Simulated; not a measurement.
A plane-wave DFT run (scalar-relativistic PAW potentials unless the input names others): input and command.

```yaml
crystal:
  lattice:
    - [0.0, 2.047486847, 1.8836878992]
    - [2.047486847, 0.0, 1.8836878992]
    - [2.047486847, 2.047486847, 0.0]
  atoms:
    - { symbol: Al, position: [0.0, 0.0, 0.0] }
basis:
  ecutwfc: 420
kpoints:
  mp_grid: { grid: [28, 28, 28] }
hamiltonian:
  xc: pbe
  dispersion: d3bj
scf:
  occupations: { method: gaussian, width: 0.15 }
  max_iter: 2
output:
  forces: true
  eigenvalues: true
  stress: true
```

```bash
dft run input.yaml --threads 1 --pin off --max-ram 2560MiB --backend cpu --events-out ev --progress --plain --runs-dir out
```

Abridged log:
```
Basis set: ecut = 420 eV, 315 PW (Γ), exchange–correlation on 40×40×40 points (8 copies of the dense FFT grid, shifted against one another)
Bands: 6, of which v1, the nominal top of the filled ones, is band 2 counted from 1 (1 counted from 0)
Symmetry: 16 space group operations
k-points: 1639 of 21952
SCF iter   1: F=—  HF=-537.834624 eV  |F-HF|=—  |Δ(HF+E_count)|=         —  Δρ=5.68e-4  dr2=2.24e-5  ethr=1.77e-3  ⟨swp⟩=3.1  Hψ=139166  notcnv=0
SCF iter   2: F=—  HF=-537.834663 eV  |F-HF|=—  |Δ(HF+E_count)|=   3.92e-5  Δρ=2.85e-4  dr2=5.21e-6  ethr=7.45e-7  ⟨swp⟩=1.3  Hψ=29085  notcnv=0
```

Task: What is wrong with this input?

Result: The fault is too few SCF iterations (scf.max_iter: not typed → 2, the first being the value of the sound run). Setting it back cures it. The log, from which this was withheld above, says: «Error: did not converge after 2 iterations: dr2 = 5.21e-6 (threshold 1.00e-7), under the density mixer `msr1`, which `scf.mixing.algorithm: auto` chose by the deck's other keys (type `scf.mixing.algorithm: msr1` to keep it); raise `scf.max_iter`, which need not help a stalled SCF, or adjust the mixing (`scf.mixing`) or, under a smearing, its width (`scf.occupations.width` …» The run stopped without converging. A reference run from the same start on usual settings converged with pressure 0.48 GPa, largest force 0.000 eV/Å, no gap on the mesh.

The run took 2.3 s on 1 thread of AMD EPYC 9R45 96-Core Processor (Zen 5), on a shared host, peak memory 0.47 GiB.